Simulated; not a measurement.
# TaP (I4_1md): a series of runs

The runs below take TaP through single point, equation of state, with LDA.

Program: an electronic-structure code. These are calculated values, not measurements. Logs are shortened: lines on timing, memory, paths and dates and some standing lists are left out, and cuts for length are marked.

### Step 1. The crystal as given

The structure is tetragonal, space group I4_1md (No. 109). Conventional cell: a = 3.325 Å, b = 3.325 Å, c = 11.401 Å, α = 90.00°, β = 90.00°, γ = 90.00°. Around Ta (site symmetry 2mm) lie 6 P at 2.53 to 2.54 Å. Around P (site symmetry 2mm) lie 6 Ta at 2.53 to 2.54 Å.

The cell is a database's computed one.

### Step 2. Single point, LDA, 14.81 Å³/atom (volume scaled by 0.94)

input.yaml reads:

```yaml
crystal:
  lattice:
    - [-1.6285615139, 1.6285615139, 5.584323121]
    - [1.6285615139, -1.6285615139, 5.584323121]
    - [1.6285615139, 1.6285615139, -5.584323121]
  atoms:
    - { symbol: Ta, position: [0.74958442, 0.74958442, 0.0] }
    - { symbol: Ta, position: [0.49958442, 0.99958442, 0.5] }
    - { symbol: P, position: [0.16641757, 0.16641757, 0.0] }
    - { symbol: P, position: [0.91641757, 0.41641757, 0.5] }
hamiltonian:
  xc: lda
  pseudopotentials: { kind: paw }
kpoints:
  mp_grid: { grid: [11, 11, 11] }
scf:
  occupations: { method: fermi_dirac, width: 0.05 }
output:
  forces: true
  stress: true
  eigenvalues: true
  write_density: true
  write_potential: true
  elf: true
  volumetric_format: npy
```

Potentials or basis: built-in PAW.

Command:

```
$ dft run input.yaml --threads 2 --pin off --max-ram 5632MiB --backend cpu --events-out ev --progress --plain --runs-dir out
```

The log of the run:

```text
Warning: RAYON_NUM_THREADS=2 ignored (pool sized by the plan → 2); use --threads N
basis.fft_grid_basis auto: the FFT boxes are laid along the combinations [[1, -1, 0], [0, 1, 0], [1, 0, 1]] of the cell's own vectors, 4.606, 6.041 and 3.257 Å long. The dense box has 32×45×24 points. Along the cell's own vectors, as sized, it would have 45×45×45, 2.64 times as many. Of the 8 symmetry operations that the crystal satisfies within crystal.symmetry.tolerance (time reversal apart; of a slab, those that keep its plane) the dense box along the cell's own vectors carries 8, and the one as laid loses 7 of those. basis.fft_grid_basis: typed keeps the cell's own vectors: state it where this run's energies or levels are differenced outside the engine with another run's, or held beside a run that keeps those vectors. Those combinations have planes normal to reciprocal vector 3, as the cell's own vectors have. Each planar average written beside output.write_density, output.write_potential has a row for each plane of the box: 24. The volumetric files lie along those combinations, not along the cell's own vectors: a cube or XSF file states them, and fields.json those of NumPy files.
Engine: dft, x86_64-unknown-linux-gnu
Pseudopotentials: kind: paw
Pseudopotential: Ta, paw, valence charge 13, recommended cutoff 420 eV (normal), Ta.paw
Pseudopotential: P, paw, valence charge 5, recommended cutoff 420 eV (normal), P.paw
Functional definition: SPW92
  exchange = slater_x
  correlation = pw_c
Crystal: 4 atoms, lattice volume = 59.243 Å³
Basis set: ecut = 420 eV, 1183 PW (Γ), FFT grids on a1−a2, a2, a1+a3
Bands: 22, of which v1, the nominal top of the filled ones, is band 18 counted from 1 (17 counted from 0)
Symmetry: 8 space group operations
Space group: I41md (ITA 109), of the structure as read, at distance tolerance 3.9e-5 Å
k-points: 126 of 1331 (time reversal used)
Non-local potential: Ta, projectors of the file, l = 0: 3, l = 1: 2, l = 2: 2, l = 3: 1
Non-local potential: P, projectors of the file, l = 0: 2, l = 1: 2, l = 2: 2
PAW form: soft (Blöchl's): semilocal exchange-correlation on the pseudo side does not see the compensation charge
PAW frozen core: Ta, regenerated for the run's functional, and the local potential with it (the file was generated under x = pbe(κ = 0.804, μ = 0.2195149727645171), c = pbe(β = 0.06672455060314922))
PAW frozen core: P, regenerated for the run's functional, and the local potential with it (the file was generated under x = pbe(κ = 0.804, μ = 0.2195149727645171), c = pbe(β = 0.06672455060314922))
PAW one-centre angular grid: Ta, 590 points (default); XC on 64 Gauss nodes
PAW one-centre angular grid: P, 110 points (default); XC on 64 Gauss nodes
Initial density: superposition of atomic densities (neutral atoms: chi_scale 0, normalization atom), corrected by the library's trained network
Initial wavefunctions: pseudopotential atomic-orbital guess
Functional: x = slater, c = lda
SCF iter   1: F=—  HF=-20821.313111 eV  |F-HF|=—  |Δ(HF+E_count)|=         —  Δρ=8.60e-3  dr2=2.28e-2  ethr=1.77e-3  ⟨swp⟩=5.9  Hψ=14230  notcnv=0
preconditioner: auto → Kerker (q_TF=auto, 2.511 Å⁻¹)  [metal: Δε(μ)=0.032 eV  Ē_g=7.462 eV  σ=0.050 eV  W_gap=0.16  n_scr=12 (ndim 8)  ℏωp=21.6 eV  f_vac=0.000  D(μ)=0.47/eV (n_scr^D=2)]
SCF iter   2: F=—  HF=-20821.309788 eV  |F-HF|=—  |Δ(HF+E_count)|=   3.32e-3  Δρ=4.95e-3  dr2=7.90e-3  ethr=6.32e-5  ⟨swp⟩=1.1  Hψ=3788  notcnv=0
SCF iter   3: F=—  HF=-20821.308022 eV  |F-HF|=—  |Δ(HF+E_count)|=   1.77e-3  Δρ=5.49e-4  dr2=1.87e-4  ethr=2.19e-5  ⟨swp⟩=2.4  Hψ=3789  notcnv=0
SCF iter   4: F=—  HF=-20821.307958 eV  |F-HF|=—  |Δ(HF+E_count)|=   6.42e-5  Δρ=1.53e-4  dr2=1.11e-5  ethr=5.19e-7  ⟨swp⟩=2.4  Hψ=3973  notcnv=0
SCF iter   5: F=—  HF=-20821.307959 eV  |F-HF|=—  |Δ(HF+E_count)|=   1.04e-6  Δρ=2.33e-5  dr2=2.79e-7  ethr=3.08e-8  ⟨swp⟩=2.4  Hψ=4015  notcnv=0
SCF iter   6: F=-20821.307959 eV  HF=-20821.307959 eV  |F-HF|=1.01e-9  |Δ(HF+E_count)|=   9.27e-9  Δρ=3.51e-6  dr2=6.20e-9  ethr=2.78e-10  ⟨swp⟩=9.6  Hψ=19732  notcnv=0
SCF 1 converged in 6 iterations: F = -20821.307959 eV  dr2 = 6.20e-9
SCF converged after 6 iterations
Free energy (F): -20821.307959 eV
Harris-Foulkes:  -20821.307959 eV  (|F-HF|=1.01e-9)
Internal energy: -20821.303979 eV  (E = F + TS)
E sigma→0 (E₀):  -20821.305969 eV
Entropy (-TS):   -0.003980 eV (-0.995 meV/atom)
Fermi energy:    16.832432 eV
--- Per-component energies (eV) ---
  E_band       = -178.518962
  E_kinetic    = 889.838549
  E_local      = -1350.706084  (includes V_loc(G=0)·N_el)
  E_nonlocal   = 112.596093
  E_hartree    = 482.456758
  E_xc         = -563.811951
  E_vxc        = -539.891657  (∫ρ·V_xc dr)
  E_paw        = -17379.757820  (= ΣΔE_a)
  E_vpaw       = -255.268875  (= ΣTr[D̂ρ^β])
  E_aug_tail   = 0.000287  (compensation charges beyond the density's cutoff)
  E_ewald      = -3012.672320
  E_core_change = 0.752509  (= ΣΔE_core)
  E_smearing   = -0.003980  (= −TS)
  E_closure    = 0.000000  (closes the sum)
  Σ components = -20821.307959   (vs F -20821.307959, Δ=0.00e0)
--- Forces (eV/Å), atoms counted from 1 ---
  atom   1  Ta    -0.00000000     0.00000000    -0.03841201
  atom   2  Ta     0.00000000     0.00000000    -0.03841201
  atom   3  P     -0.00000000     0.00000000     0.03841625
  atom   4  P      0.00000000     0.00000000     0.03841625
  max |Σ_I F_I| component: 8.48e-6 eV/Å
--- Stress (GPa, compression-positive) ---
        6.733176       0.000000      -0.000000
        0.000000       6.733176       0.000000
       -0.000000      -0.000000       4.476210
  P = ⅓ Tr σ = 5.9809 GPa (59.809 kbar)
--- Band table (eV; the first three rows and the last of 126) ---
  k-point 0: bands = ["-50.8815", "-50.8599", "-17.6869", "-17.4696", "-17.4696", "-17.3054", "-17.3054", "-17.2649", "2.8601", "5.8901", "9.6015", "13.2775", "14.1832", "14.2973", "14.2973", "14.7211", "15.2532", "15.2532", "17.9673", "19.0080", "19.6030", "20.2443"]
  k-point 1: bands = ["-50.8794", "-50.8588", "-17.6750", "-17.4944", "-17.4884", "-17.3312", "-17.3240", "-17.2617", "3.1294", "5.9998", "9.7227", "12.9329", "13.9274", "14.0511", "14.0564", "14.6439", "15.3188", "15.4928", "17.5191", "18.2763", "19.7688", "19.9355"]
  k-point 2: bands = ["-50.8739", "-50.8559", "-17.6482", "-17.5578", "-17.5317", "-17.3898", "-17.3718", "-17.2647", "3.8693", "6.2114", "10.2160", "12.0129", "12.7821", "13.3527", "13.5663", "14.8798", "15.7971", "15.9405", "17.1413", "17.3283", "19.2937", "20.6060"]
  k-point 125: bands = ["-50.8701", "-50.8697", "-17.5184", "-17.4787", "-17.4756", "-17.4617", "-17.3163", "-17.2946", "4.1444", "4.1756", "12.0346", "12.1759", "13.1371", "13.4440", "13.7910", "14.1909", "15.6963", "16.2591", "18.0060", "18.9528", "19.3973", "19.8920"]
```

Run time: 6.3 s. Hardware: 2 threads of Intel Xeon 6975P-C (Granite Rapids), shared host; peak memory 0.52 GiB.

Results:

```yaml
Free_energy: -20821.3080 eV
Pressure: 6.0 GPa
Largest_force: 0.038 eV/Å
Band_gap_on_the_k_mesh: none (metal or under the smearing width)
```

Caveat: the PAW data sets come from PBE, with cores solved anew for the run's functional, which leaves a small shift of forces and pressure.

### Step 3. Single point, LDA, 15.13 Å³/atom (volume scaled by 0.96)

input.yaml: that of step 2 with these lines changed.

```diff
@@ -2,5 +2,5 @@
   lattice:
-    - [-1.6285615139, 1.6285615139, 5.584323121]
-    - [1.6285615139, -1.6285615139, 5.584323121]
-    - [1.6285615139, 1.6285615139, -5.584323121]
+    - [-1.6400306348, 1.6400306348, 5.6236506359]
+    - [1.6400306348, -1.6400306348, 5.6236506359]
+    - [1.6400306348, 1.6400306348, -5.6236506359]
   atoms:
```

Potentials or basis: built-in PAW.

Command:

```
$ dft run input.yaml --threads 2 --pin off --max-ram 5632MiB --backend cpu --events-out ev --progress --plain --runs-dir out
```

Wall time 5.3 s (2 threads of Intel Xeon 6975P-C (Granite Rapids), shared host); peak memory 0.52 GiB.

It converged, with:

- Free energy: -20821.3345 eV
- Pressure: 0.8 GPa
- Largest force: 0.029 eV/Å
- Band gap on the k mesh: none (metal or under the smearing width)

Caveat: the PAW data sets come from PBE, with cores solved anew for the run's functional, which leaves a small shift of forces and pressure.

### Step 4. Single point, LDA, 15.44 Å³/atom (volume scaled by 0.98)

input.yaml: that of step 3 with these lines changed.

```diff
@@ -2,5 +2,5 @@
   lattice:
-    - [-1.6400306348, 1.6400306348, 5.6236506359]
-    - [1.6400306348, -1.6400306348, 5.6236506359]
-    - [1.6400306348, 1.6400306348, -5.6236506359]
+    - [-1.6513415484, 1.6513415484, 5.662435659]
+    - [1.6513415484, -1.6513415484, 5.662435659]
+    - [1.6513415484, 1.6513415484, -5.662435659]
   atoms:
```

Command:

```
$ dft run input.yaml --threads 2 --pin off --max-ram 5632MiB --backend cpu --events-out ev --progress --plain --runs-dir out
```

It took 5.7 s on 2 threads of Intel Xeon 6975P-C (Granite Rapids), shared host; peak memory 0.49 GiB.

Results (log left out):

| Item | Value |
| --- | --- |
| Free energy | -20821.3227 eV |
| Pressure | -3.8 GPa |
| Largest force | 0.020 eV/Å |
| Band gap on the k mesh | none (metal or under the smearing width) |

Caveat: the PAW data sets come from PBE, with cores solved anew for the run's functional, which leaves a small shift of forces and pressure.

### Step 5. Single point, LDA, 15.76 Å³/atom

input.yaml: that of step 4 with these lines changed.

```diff
@@ -2,5 +2,5 @@
   lattice:
-    - [-1.6513415484, 1.6513415484, 5.662435659]
-    - [1.6513415484, -1.6513415484, 5.662435659]
-    - [1.6513415484, 1.6513415484, -5.662435659]
+    - [-1.6624996, 1.6624996, 5.70069652]
+    - [1.6624996, -1.6624996, 5.70069652]
+    - [1.6624996, 1.6624996, -5.70069652]
   atoms:
```

Command:

```
$ dft run input.yaml --threads 2 --pin off --max-ram 5632MiB --backend cpu --events-out ev --progress --plain --runs-dir out
```

Wall time 5.6 s (2 threads of Intel Xeon 6975P-C (Granite Rapids), shared host); peak memory 0.5 GiB.

It converged, with:

| Property | Result |
| --- | --- |
| Free energy | -20821.2766 eV |
| Pressure | -7.9 GPa |
| Largest force | 0.012 eV/Å |
| Band gap on the k mesh | none (metal or under the smearing width) |

Caveat: the PAW data sets come from PBE, with cores solved anew for the run's functional, which leaves a small shift of forces and pressure.

### Step 6. Single point, LDA, 16.07 Å³/atom (volume scaled by 1.02)

input.yaml: that of step 5 with these lines changed.

```diff
@@ -2,5 +2,5 @@
   lattice:
-    - [-1.6624996, 1.6624996, 5.70069652]
-    - [1.6624996, -1.6624996, 5.70069652]
-    - [1.6624996, 1.6624996, -5.70069652]
+    - [-1.673509852, 1.673509852, 5.7384505773]
+    - [1.673509852, -1.673509852, 5.7384505773]
+    - [1.673509852, 1.673509852, -5.7384505773]
   atoms:
```

Potentials or basis: built-in PAW.

Command:

```
$ dft run input.yaml --threads 2 --pin off --max-ram 5632MiB --backend cpu --events-out ev --progress --plain --runs-dir out
```

Run time: 6.7 s. Hardware: 2 threads of Intel Xeon 6975P-C (Granite Rapids), shared host; peak memory 0.52 GiB.

It converged, with:

```yaml
Free_energy: -20821.1998 eV
Pressure: -11.6 GPa
Largest_force: 0.004 eV/Å
Band_gap_on_the_k_mesh: none (metal or under the smearing width)
```

Caveat: the PAW data sets come from PBE, with cores solved anew for the run's functional, which leaves a small shift of forces and pressure.

### Step 7. Single point, LDA, 16.39 Å³/atom (volume scaled by 1.04)

input.yaml: that of step 6 with these lines changed.

```diff
@@ -2,5 +2,5 @@
   lattice:
-    - [-1.673509852, 1.673509852, 5.7384505773]
-    - [1.673509852, -1.673509852, 5.7384505773]
-    - [1.673509852, 1.673509852, -5.7384505773]
+    - [-1.6843771036, 1.6843771036, 5.7757142876]
+    - [1.6843771036, -1.6843771036, 5.7757142876]
+    - [1.6843771036, 1.6843771036, -5.7757142876]
   atoms:
@@ -21,5 +21 @@
   eigenvalues: true
-  write_density: true
-  write_potential: true
-  elf: true
-  volumetric_format: npy
```

Command:

```
$ dft run input.yaml --threads 2 --pin off --max-ram 5632MiB --backend cpu --events-out ev --progress --plain --runs-dir out
```

Run time: 3.9 s. Hardware: 2 threads of Intel Xeon 6975P-C (Granite Rapids), shared host; peak memory 0.52 GiB.

It converged, with:

```yaml
Free_energy: -20821.0954 eV
Pressure: -14.9 GPa
Band_gap_on_the_k_mesh: none (metal or under the smearing width)
```

Caveat: the PAW data sets come from PBE, with cores solved anew for the run's functional, which leaves a small shift of forces and pressure.

### Step 8. Single point, LDA, 16.70 Å³/atom (volume scaled by 1.06)

input.yaml: that of step 7 with these lines changed.

```diff
@@ -2,5 +2,5 @@
   lattice:
-    - [-1.6843771036, 1.6843771036, 5.7757142876]
-    - [1.6843771036, -1.6843771036, 5.7757142876]
-    - [1.6843771036, 1.6843771036, -5.7757142876]
+    - [-1.6951059094, 1.6951059094, 5.8125032685]
+    - [1.6951059094, -1.6951059094, 5.8125032685]
+    - [1.6951059094, 1.6951059094, -5.8125032685]
   atoms:
```

Command:

```
$ dft run input.yaml --threads 2 --pin off --max-ram 5632MiB --backend cpu --events-out ev --progress --plain --runs-dir out
```

It took 3.9 s on 2 threads of Intel Xeon 6975P-C (Granite Rapids), shared host; peak memory 0.52 GiB.

Results (log left out):

```
Free energy            : -20820.9662 eV
Pressure               : -17.9 GPa
Largest force          : 0.009 eV/Å
Band gap on the k mesh : none (metal or under the smearing width)
```

Caveat: the PAW data sets come from PBE, with cores solved anew for the run's functional, which leaves a small shift of forces and pressure.

### Step 9. Equation of state, LDA

Potentials or basis: built-in PAW.

This step only gathers the single runs of the series.

Results:

```
Equilibrium volume                        : 15.18 Å³/atom
Bulk modulus at fixed shape and positions : 230 GPa
Pressure derivative of the bulk modulus   : 4.3
```

Energy against volume, from the lowest point:
```tsv
volume (Å³/atom)	energy (meV/atom)
14.811	6.63
15.126	0.00
15.441	2.94
15.756	14.46
16.071	33.67
16.386	59.78
16.702	92.06
```

Caveat: the cell was scaled at fixed shape and fractional positions, which overstates the stiffness of a crystal with free parameters, most of all of layers and chains.
